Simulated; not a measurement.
Clean, relaxed (001) surface of WS2, space group R3m (No. 160) (top face towards +c; atoms held fixed, by place in the list: 1, 2, 3):

```xyz
6
Lattice="3.1572 0.0000 0.0000 -1.5786 2.7342 0.0000 0.0000 0.0000 26.1846" Properties=species:S:1:pos:R:3 pbc="T T T"
S     0.0000    1.8228    8.5000
W     1.5786    0.9114   10.0732
S     0.0000    1.8228   11.6453
S     0.0000    0.0000   14.5754
W     0.0000    1.8228   16.1497
S     0.0000    0.0000   17.7275
```

These are results of DFT PBE+D3(BJ), scalar-relativistic, plane waves, PAW, not measurements. Plane waves to 420 eV, a k mesh through Γ of 9×9×1 on the computed 6-atom cell and Gaussian smearing (0.05 eV); no spin polarisation. The cell repeats along c with a dipole correction in the vacuum.

With the adsorbate the run is spin-polarised, so any moments that the slab's own atoms take up count into E_ads.

The adsorption energy is E(slab + adsorbate) − E(slab) − E(free adsorbate, spin-polarised where open-shell). With the adsorbate the cell is lengthened along c to keep the vacuum.

(1) CH is put at the bridge (S-S) at (0.50, 0.00) site, one adsorbate per 8.6 Å². What structure does it relax to?

Each end is the local minimum or symmetric point that its start leads to.

Answers

(1) E_ads = -2.07 eV. Contacts: C–S 1.86 Å, C–W 2.91 Å. Bonds within the adsorbate: C–H 1.10 Å.

```
CELL_PARAMETERS angstrom
3.15720 0.00000 0.00000
-1.57860 2.73422 0.00000
0.00000 0.00000 29.28457
ATOMIC_POSITIONS crystal
S 0.33333 0.66667 0.29026
W 0.66667 0.33333 0.34398
S 0.33333 0.66667 0.39766
S 0.00737 0.01475 0.49795
W 0.33782 0.67563 0.55102
S 0.03311 0.06622 0.60912
C 0.54790 0.09581 0.64241
H 0.38823 0.77647 0.66530
```

The reference crystal is a form of WS2, which isn't its usual structure.

Wall-clock times, where recorded: PBE+D3(BJ) cell relaxation (3 atoms), 29 s on one thread; PBE+D3(BJ) relaxation (5 runs, 2 to 8 atoms), 13 s to 5.1 min each on 1 to 2 threads. They ran on AMD EPYC 9R45 (Zen 5) or Intel Xeon Platinum 8488C (Sapphire Rapids), where recorded. Launch command of the longest: `dft run input.yaml --threads 2 --pin off --max-ram 5120MiB --backend cpu --events-out ev --progress --plain --runs-dir out`. This isn't a like-for-like benchmark. Some hosts were shared, so the times are rough. The program was a development build.
